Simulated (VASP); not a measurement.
# Spin-polarised run without U: assorted systems

PBE, VASP 6.6.1. Form of DFT+U: none; Moments started: antiparallel; ENCUT (eV): 520. Cutoff, mesh and other numerical settings are chosen for each system.

| System | Space group | k mesh | Gap (eV) | Largest site moment (muB) |
|---|---|---|---|---|
| NiSi | Pmmn | 8 × 7 × 5 | 0.00 | 0.00 |
| MnS | R-3m | 8 × 8 × 8 | 0.76 | 4.17 |
| MnS | P6_3mc | 7 × 7 × 4 | 0.84 | 4.15 |
| FeS₂ | Pnnm | 5 × 4 × 7 | 0.82 | 0.00 |
| MnAs | P6_3/mmc | 7 × 7 × 4 | 0.00 | 3.05 |
| MnSb | P6_3/mmc | 6 × 6 × 4 | 0.00 | 3.34 |
| NiSb | P6_3/mmc | 7 × 7 × 5 | 0.00 | 0.00 |

Limits: The cell is the same for all forms and was relaxed for none; one set of starting moments was run for each, so another magnetic state may lie lower.

## Input for MnS (P6_3mc)

INCAR:
```
SYSTEM = MnS
ALGO = Normal
AMIX = 0.2
AMIX_MAG = 0.8
BMIX = 1E-4
BMIX_MAG = 1E-4
EDIFF = 1E-6
ENCUT = 520
GGA = PE
ISIF = 2
ISMEAR = 0
ISPIN = 2
LASPH = .TRUE.
LCHARG = .FALSE.
LMAXMIX = 4
LORBIT = 11
LREAL = .FALSE.
LWAVE = .FALSE.
MAGMOM = 5 -5 0 0
NELM = 200
PREC = Accurate
SIGMA = 0.05
```

KPOINTS:
```
k-points
0
Gamma
  7 7 4
```

POSCAR:
```
MnS
1.0
    3.9535769233      0.0000000000      0.0000000000
   -1.9767884617      3.4238980514      0.0000000000
    0.0000000000      0.0000000000      6.3425288600
Mn S
2 2
Direct
    0.6666666667      0.3333333333      0.4988446700
    0.3333333333      0.6666666667      0.9988446700
    0.3333333333      0.6666666667      0.6261543000
    0.6666666667      0.3333333333      0.1261543000
```

Commands:
```
cat potpaw_PBE.64/Mn_pv/POTCAR potpaw_PBE.64/S/POTCAR > POTCAR
mpirun -np 4 vasp_std > vasp.out
```

Cost: 7 timed runs behind this (inputs of 4 to 6 atoms) needed 15 s to 1.8 min of wall time each (median 23 s), on 4 MPI ranks of various AMD EPYC and Intel Xeon processors. The hosts were shared with other jobs, which can slow a run.
